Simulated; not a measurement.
# Li–P: does volume follow composition?

Method: DFT PBE, scalar-relativistic, plane waves, PAW. Settings: cutoff 420 eV, Γ-centred meshes spaced at most about 0.3 Å⁻¹ (2π included), Gaussian smearing. No spin polarisation.

These are the lowest structures computed at each composition that lie within 60 meV/atom of the hull of the phases computed. Formation energies are uncorrected and refer to the elements' standard structures at the same level. The references include black phosphorus.

```csv
phase,form,source,x(P),ΔE_f (eV/atom),V (Å³/atom)
Li3P,"Na3As type, P6_3/mmc","Materials Project, matches COD",0.250,-0.72,14.61
LiP,P2_1/c,"Materials Project, matches COD",0.500,-0.55,?
Li3P7,P2_12_12_1,Materials Project,0.700,-0.39,19.90
LiP5,Pna2_1,COD,0.833,-0.23,19.35
LiP7,I4_1/acd,Materials Project,0.875,-0.19,21.66
```

Question: Fit volume against composition (a straight line in the spirit of Zen's rule, through the compounds alone) and estimate the volume per atom of LiP.

Answer: Over the 4 rows the mean fraction of P is 0.66450 and the mean volume is 18.880 Å³/atom. The sums of products of deviations are S_xx = 0.2458 and S_xy = 2.471, so the slope is 2.471/0.2458 = 10.05 (r = 0.96, rms misfit 0.77 Å³/atom). At 0.500 the line gives 18.880 + (10.05) × (0.500 − 0.66450) = 17.23 Å³/atom. The computed value is 15.67 Å³/atom, so the line is off by +1.56 Å³/atom, more than the largest miss among the fitted rows (1.22 Å³/atom). Series like this were kept mostly where the rows, the open one included, follow a line; many others don't. Its cell: P2_1/c (No. 14), a = 5.602 Å, b = 4.956 Å, c = 10.250 Å, β = 118.2°.

The reference form of P is held partly by dispersion forces, which this level lacks. Some types were kept out of the candidates beforehand, so the set may lack a known form.
